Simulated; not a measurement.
Input and command of a calculation (plane waves; scalar-relativistic PAW potentials unless the input names others):

```yaml
crystal:
  lattice:
    - [0.0, 2.164, 2.164]
    - [2.164, 0.0, 2.164]
    - [2.164, 2.164, 0.0]
  atoms:
    - { symbol: Ti, position: [0.0, 0.0, 0.0] }
    - { symbol: C, position: [0.5, 0.5, 0.5] }
basis:
  ecutwfc: 500
kpoints:
  mp_grid: { grid: [18, 18, 18] }
hamiltonian:
  xc: r2scan
  hubbard: { sites: [{ species: Ti, l: d, u_eff: 20.0 }] }
scf:
  occupations: { method: gaussian, width: 0.15 }
  max_iter: 100
output:
  forces: true
  eigenvalues: true
  stress: true
```

```bash
dft run input.yaml --threads 1 --pin off --max-ram 2560MiB --backend cpu --events-out ev --progress --plain --runs-dir out
```

Abridged log:
```
Basis set: ecut = 500 eV, 531 PW (Γ), exchange–correlation on 96×96×96 points (64 copies of the dense FFT grid, shifted against one another)
Bands: 12, of which v1, the nominal top of the filled ones, is band 8 counted from 1 (7 counted from 0)
Symmetry: 48 space group operations
k-points: 195 of 5832
SCF iter   1: F=—  HF=-2746.896752 eV  |F-HF|=—  |Δ(HF+E_count)|=         —  Δρ=2.79e-1  dr2=2.10e1  dr2_τ=1.62e0  ethr=3.10e-3  ⟨swp⟩=4.4  Hψ=11585  notcnv=0
SCF iter   2: F=—  HF=-2741.329627 eV  |F-HF|=—  |Δ(HF+E_count)|=    5.57e0  Δρ=1.28e-1  dr2=2.88e0  dr2_τ=1.21e0  ethr=3.10e-3  ⟨swp⟩=4.1  Hψ=8123  notcnv=0
SCF iter   3: F=—  HF=-2741.272225 eV  |F-HF|=—  |Δ(HF+E_count)|=   5.74e-2  Δρ=3.71e-2  dr2=1.25e-1  dr2_τ=6.45e-3  ethr=3.10e-3  ⟨swp⟩=4.2  Hψ=6627  notcnv=0  defer=2
SCF iter   4: F=—  HF=-2743.592566 eV  |F-HF|=—  |Δ(HF+E_count)|=    2.32e0  Δρ=1.53e-1  dr2=5.68e0  dr2_τ=1.78e-1  ethr=7.78e-4  ⟨swp⟩=4.0  Hψ=7726  notcnv=0  defer=2  recentre
SCF iter   5: F=—  HF=-2742.279025 eV  |F-HF|=—  |Δ(HF+E_count)|=    1.31e0  Δρ=2.70e-2  dr2=1.20e-1  dr2_τ=7.10e-3  ethr=7.78e-4  ⟨swp⟩=2.5  Hψ=6195  notcnv=0  defer=4
SCF iter   6: F=—  HF=-2742.780336 eV  |F-HF|=—  |Δ(HF+E_count)|=   5.01e-1  Δρ=5.81e-2  dr2=8.20e-1  dr2_τ=3.33e-2  ethr=7.51e-4  ⟨swp⟩=3.3  Hψ=5954  notcnv=0  defer=2  recentre
SCF iter   7: F=—  HF=-2742.642318 eV  |F-HF|=—  |Δ(HF+E_count)|=   1.38e-1  Δρ=2.16e-3  dr2=5.03e-4  dr2_τ=4.97e-5  ethr=7.51e-4  ⟨swp⟩=2.8  Hψ=6340  notcnv=0
SCF iter   8: F=—  HF=-2742.648665 eV  |F-HF|=—  |Δ(HF+E_count)|=   6.35e-3  Δρ=3.17e-3  dr2=2.39e-3  dr2_τ=6.62e-5  ethr=3.14e-6  ⟨swp⟩=3.0  Hψ=5554  notcnv=0
SCF iter   9: F=—  HF=-2742.648386 eV  |F-HF|=—  |Δ(HF+E_count)|=   2.78e-4  Δρ=5.46e-4  dr2=6.80e-5  dr2_τ=2.21e-6  ethr=3.14e-6  ⟨swp⟩=2.7  Hψ=4190  notcnv=0
SCF iter  10: F=—  HF=-2742.648379 eV  |F-HF|=—  |Δ(HF+E_count)|=   6.81e-6  Δρ=6.70e-5  dr2=9.75e-7  dr2_τ=3.91e-8  ethr=4.25e-7  ⟨swp⟩=2.6  Hψ=4415  notcnv=0
SCF iter  11: F=-2742.648379 eV  HF=-2742.648379 eV  |F-HF|=3.28e-8  |Δ(HF+E_count)|=   2.27e-7  Δρ=1.35e-5  dr2=4.77e-8  dr2_τ=2.29e-9  ethr=6.25e-10  ⟨swp⟩=5.6  Hψ=13888  notcnv=0
SCF 1 converged in 11 iterations: F = -2742.648379 eV  dr2 = 4.77e-8
SCF converged after 11 iterations
Free energy (F): -2742.648379 eV
Harris-Foulkes:  -2742.648379 eV  (|F-HF|=3.28e-8)
Internal energy: -2742.647289 eV  (E = F + TS)
E sigma→0 (E₀):  -2742.647834 eV
Entropy (-TS):   -0.001090 eV (-0.545 meV/atom)
Fermi energy:    17.152872 eV
--- Forces (eV/Å), atoms counted from 1 ---
  atom   1  Ti     0.00000000     0.00000000     0.00000000
  atom   2  C      0.00000000     0.00000000     0.00000000
--- Stress (GPa, compression-positive) ---
       50.176198       0.000000       0.000000
        0.000000      50.176198       0.000000
        0.000000       0.000000      50.176198
  P = ⅓ Tr σ = 50.1762 GPa (501.762 kbar)
Occupation matrices written to <dir>
```

Task: Find the fault.

Result: The fault is an enormous or negative U (hamiltonian.hubbard: not typed → {"sites": [{"species": "Ti", "l": "d", "u_eff": 20.0}]}, the first being the value of the sound run). Setting it back cures it. The run converged all the same, with an energy at zero smearing 7.7 eV/atom above the reference's (the Hamiltonian itself differs), pressure 50.18 GPa, largest force 0.000 eV/Å, no gap on the mesh, so convergence alone doesn't show that an input is right. A reference run from the same start on usual settings converged with pressure -0.03 GPa, largest force 0.000 eV/Å, no gap on the mesh.

It took 28 s on 1 thread of Intel(R) Xeon(R) Processor @ 2.50GHz (Skylake/Cascade Lake) (shared host), peak memory 0.46 GiB.